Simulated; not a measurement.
# CuPd: equation of state

The task here is to estimate one member of a computed series from the others.

Computed with an electronic-structure code (DFT PBE, scalar-relativistic, unless a step's input says otherwise).

## The starting structure

It takes space group Pm-3m (No. 221, cubic). The conventional cell has a = 2.988 Å, b = 2.988 Å, c = 2.988 Å, α = 90.00°, β = 90.00°, γ = 90.00°. Cu (site symmetry m-3m) has 8 Pd at 2.59 Å as nearest neighbours. Around Pd (site symmetry m-3m) lie 8 Cu at 2.59 Å.

Coordinates:

```
Cu Pd
1.0
     2.98800    0.00000    0.00000
     0.00000    2.98800    0.00000
     0.00000    0.00000    2.98800
Cu Pd
1 1
Direct
  0.00000 0.00000 0.00000
  0.50000 0.50000 0.50000
```

Structure: COD 9008813, as refined from experiment and not relaxed.

Atoms are numbered in the order of the input: Cu1, Pd2.

Set-up of the first run:

The input, input.yaml:

```yaml
crystal:
  lattice:
    - [2.9275221731, 0.0, 0.0]
    - [0.0, 2.9275221731, 0.0]
    - [0.0, 0.0, 2.9275221731]
  atoms:
    - { symbol: Cu, position: [0.0, 0.0, 0.0] }
    - { symbol: Pd, position: [0.5, 0.5, 0.5] }
kpoints:
  mp_grid: { grid: [14, 14, 14] }
scf:
  occupations: { method: fermi_dirac, width: 0.05 }
hamiltonian:
  xc: pbe
  pseudopotentials: { kind: all_electron, lapw: { basis_error: 0.00025 } }
output:
  forces: true
  stress: true
  eigenvalues: true
```

Among the steps run: Volume × 0.9405, LAPW; Volume × 0.9405, PAW; Volume × 0.9405, crystal datasets; Volume × 0.98, LAPW; Volume × 0.98, PAW; Volume × 1.02, LAPW; Volume × 1.02, PAW; Volume × 1.06, LAPW; Volume × 1.06, PAW; Volume × 1.06, crystal datasets.

One of the session's tables, all rows but one given; the rest of the session is left out.

It belongs to the step «The equation of state». 

| method | volume (Å³/atom) | pressure (GPa) |
| --- | --- | --- |
| LAPW | 12.545 | 16.97 |
| LAPW | 13.072 | 8.09 |
| LAPW | 13.339 | 4.34 |
| LAPW | 13.605 | ? |
| LAPW | 14.139 | -4.53 |
| PAW | 12.545 | 17.02 |
| PAW | 13.072 | 8.15 |
| PAW | 13.339 | 4.40 |
| PAW | 13.605 | 1.08 |
| PAW | 14.139 | -4.47 |
| crystal datasets | 12.545 | 16.97 |
| crystal datasets | 13.339 | 4.34 |
| crystal datasets | 14.139 | -4.53 |

**Question.** Estimate the row for LAPW, 13.605.

As computed: pressure (GPa): 1.02. In the column «pressure (GPa)» it lies between PAW, 14.139 (-4.47) and PAW, 13.605 (1.08).

Limits of these values: Warnings in the runs' records: gradients without spin orbit, crystal datasets made.

Time and hardware: 13 timed runs behind this (inputs of 2 atoms) needed 4.8 to 60 s of wall time each (median 16 s), on one thread (processor not recorded). The program was a development build.
